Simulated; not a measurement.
# YSi$_{2}$Ir$_{2}$: energy from the work of forces and stress

```xyz
5
Lattice="-2.0250 2.0250 4.9525 2.0250 -2.0250 4.9525 2.0250 2.0250 -4.9525" Properties=species:S:1:pos:R:3 pbc="T T T"
Y     0.0000    0.0000    0.0000
Si    0.0000    0.0000    3.7144
Si    0.0000    0.0000    6.1906
Ir    0.0000    2.0250    2.4762
Ir    2.0250    0.0000    2.4762
```

Computed with DFT PBE, scalar-relativistic, plane waves, PAW.

Settings: cutoff 420 eV, Γ-centred mesh 12×12×12 on the computed 5-atom cell, Gaussian smearing of 0.10 eV; no spin polarisation.

At the start the stress (GPa, compression positive, xx yy zz yz xz xy) is 5.93 5.93 5.73 0.00 0.00 0.00 and the forces (eV/Å) are Y1 (0.00, 0.00, 0.00); Si2 (0.00, 0.00, 1.06); Si3 (0.00, 0.00, -1.06); Ir4 (0.00, 0.00, 0.00); Ir5 (0.00, 0.00, 0.00). Each variant moves atoms by u and then strains the cell by ε, so an atom ends at (r + u)(1 + ε); shears are tensor components, each standing twice in ε. The starting volume is 81.23 Å³.

Variant 1: strain (xx yy zz yz xz xy, %) 2.95 2.95 -6.05 0.00 0.00 0.00, moves (Å) Si2 (0.000, 0.000, -0.095); Si3 (0.000, 0.000, 0.095). There the stress is 6.08 6.08 19.16 0.00 0.00 0.00 GPa and the forces (eV/Å) are Y1 (0.00, 0.00, 0.00); Si2 (0.00, 0.00, 2.89); Si3 (0.00, 0.00, -2.89); Ir4 (0.00, 0.00, 0.00); Ir5 (0.00, 0.00, 0.00).

Variant 2: strain (xx yy zz yz xz xy, %) -4.36 -4.36 4.64 0.00 0.00 0.00, moves (Å) Si2 (0.000, 0.000, 0.237); Si3 (0.000, 0.000, -0.237). There the stress is 14.47 14.47 3.53 0.00 0.00 0.00 GPa and the forces (eV/Å) are Y1 (0.00, 0.00, 0.00); Si2 (0.00, 0.00, -5.16); Si3 (0.00, 0.00, 5.16); Ir4 (0.00, 0.00, 0.00); Ir5 (0.00, 0.00, 0.00).

Variant 3: strain (xx yy zz yz xz xy, %) 5.24 5.24 -3.76 0.00 0.00 0.00, moves (Å) Si2 (0.000, 0.000, -0.158); Si3 (0.000, 0.000, 0.158). There the stress is -2.53 -2.53 6.69 0.00 0.00 0.00 GPa and the forces (eV/Å) are Y1 (0.00, 0.00, 0.00); Si2 (0.00, 0.00, 2.72); Si3 (0.00, 0.00, -2.72); Ir4 (0.00, 0.00, 0.00); Ir5 (0.00, 0.00, 0.00).

Variant 4: strain (xx yy zz yz xz xy, %) -0.40 -0.40 8.60 0.00 0.00 0.00, moves (Å) Y1 (0.000, 0.000, -0.007); Si2 (0.000, 0.000, -0.048); Si3 (0.000, 0.000, 0.046); Ir4 (0.000, 0.000, 0.004); Ir5 (0.000, 0.000, 0.004). There the stress is 0.37 0.37 -11.67 0.00 0.00 0.00 GPa and the forces (eV/Å) are Y1 (0.00, 0.00, 0.04); Si2 (0.00, 0.00, 0.70); Si3 (0.00, 0.00, -0.63); Ir4 (0.00, 0.00, -0.06); Ir5 (0.00, 0.00, -0.06).

Task: Estimate each change of free energy from forces and stresses by the trapezoid rule along the path (r + tu)(1 + tε), t from 0 to 1, and compare with the computed change.

Result: The derivative of the energy along the path is −F·u(1 + tε) for the atoms and −V σ(1 + tε)⁻¹ : ε for the cell, with F, σ and V taken at t (σ positive in compression; 1 eV/Å³ = 160.2 GPa). Averaging t = 0 and t = 1 gives, in meV per atom:
| variant | work on atoms | work on cell | sum | computed |
| --- | --- | --- | --- | --- |
| 1 | 71.6 | 44.5 | 116.1 | 128.7 |
| 2 | 205.8 | 69.2 | 275.0 | 262.0 |
| 3 | 116.1 | 7.1 | 123.3 | 158.5 |
| 4 | 16.8 | 28.1 | 44.9 | 55.5 |

The rule is exact for a quadratic energy surface and overshoots a term ct³ by c/2, so the difference between the last two columns measures the net anharmonic part along the path (terms of opposite sign can cancel, and the finite basis adds a little): 5 to 22 % here. The largest difference belongs to a path far outside the harmonic range.

Spin–orbit coupling is left out, which can shift energies with elements as heavy as these.

Timing: 5 timed runs behind this (PBE single point; inputs of 5 atoms) took 10 to 17 s of wall time each (median 13 s), on one thread (processor not recorded). The program was a development build.
